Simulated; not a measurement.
## Two inputs for SiC2N4

Cell: a Materials Project structure (computed, not necessarily an observed phase).

```cif
data_SiC2N4
_symmetry_space_group_name_H-M 'Pn-3m:1'
_symmetry_Int_Tables_number 224
_cell_length_a 6.6844
_cell_length_b 6.6844
_cell_length_c 6.6844
_cell_angle_alpha 90.000
_cell_angle_beta 90.000
_cell_angle_gamma 90.000
loop_
_atom_site_label
_atom_site_type_symbol
_atom_site_symmetry_multiplicity
_atom_site_Wyckoff_symbol
_atom_site_fract_x
_atom_site_fract_y
_atom_site_fract_z
Si Si 2 a 0.5000 0.5000 0.5000
C C 4 c 0.7500 0.2500 0.2500
N N 8 e 0.1455 0.8545 0.1455
```

One atom of each set is listed.

Reference run. Computed with an electronic-structure code: DFT, PBE, plane waves and PAW (field gradients read without the response of the frozen cores, which leaves them typically 4 to 6 % off), scalar-relativistic, 420 eV cutoff, Γ-centred 4×4×4 k-points, Fermi–Dirac smearing 0.02 eV.

(1) The input is changed as follows: `basis.ecutrho_ratio`: not typed → 8; `basis.ecutwfc`: not typed → 800 eV. What happens to V_zz (10²¹ V/m²) and η?

## Answers

(1) 

| site | V_zz reference | η reference | V_zz changed | η changed |
| --- | --- | --- | --- | --- |
| C | -2.41 | 0.00 | -2.46 | 0.00 |
| N | 4.70 | 0.00 | 4.71 | 0.00 |

The largest change of V_zz is on C, from -2.41 to -2.46. In per cent, |V_zz| changes by +2 on C, 0 on N (all sites that start above 0.5). Sites without a gradient aren't listed. SCF iterations: 6 and 6.

Timing: of two timed runs behind this (inputs of 14 atoms), the shorter took 6 s of wall time and the longer 10 s, on one thread of AMD EPYC 9R14 (Zen 4) or AMD EPYC 9R45 (Zen 5). Launch command: `dft run input.yaml --threads 1 --pin off --max-ram 3072MiB --backend cpu --events-out ev --progress --plain --runs-dir out`. The hosts were shared, so the times are rough. The program was a development build.
